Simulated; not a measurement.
**One relaxed cell of SrGaGeH at several levels**

A database entry relaxed whole under PBEsol at zero pressure (P3m1, No. 156):

```
CELL_PARAMETERS angstrom
4.20204 0.00000 0.00000
-2.10102 3.63907 0.00000
0.00000 0.00000 4.84542
ATOMIC_POSITIONS crystal
Sr 0.33333 0.66667 0.99660
Ga 0.00000 0.00000 0.55378
Ge 0.66667 0.33333 0.43444
H 0.00000 0.00000 0.91378
```

Its volume is 18.52 Å³ an atom, -5.7 % against the entry's 19.64, a cell as deposited in COD (2008).

Single points on this cell with plane-wave PAW DFT (hybrids 420 eV; fermi-dirac occupations of width 0.020 eV; no moments): HSE06 on a 6×6×4 Γ-centred mesh; PBE0 on a 6×6×4 Γ-centred mesh. A PBEsol run on the same cell placed the band edges, to judge whether these meshes hold them.

Q: What does each level give for gap and charges?

A: The runs give:

| level | gap (eV), or kind | pressure (GPa) | Bader charge of Sr (e) | Bader charge of Ga (e) | Bader charge of Ge (e) | Bader charge of H (e) |
| --- | --- | --- | --- | --- | --- | --- |
| HSE06 | 0.97 | 1.8 | +1.40 | +0.28 | -1.08 | -0.60 |
| PBE0 | 1.58 | 1.7 | +1.40 | +0.29 | -1.09 | -0.60 |

PBE0 keeps its exact exchange at long range, where HSE06 screens it, and its gap is wider by 0.61 eV on their common mesh.

Caveats: the relaxation kept the start's symmetry; HSE06 is read on its mesh and at the zone's corners, PBE0 on its mesh alone; the relaxed cell lies far from the entry, by an error of the functional or of the entry; hybrid pressures are good to a few tenths of a GPa; pressure is positive in compression.

Time and hardware: 4 timed runs behind this (inputs of 4 atoms) took 8.3 to 76 s of wall time each, on 2 threads of AMD EPYC 9R45 (Zen 5). Launch command: `dft run input.yaml --threads 2 --pin off --max-ram 5632MiB --backend cpu --events-out ev --progress --plain --runs-dir out`. The hosts were shared, and the program was a development build.
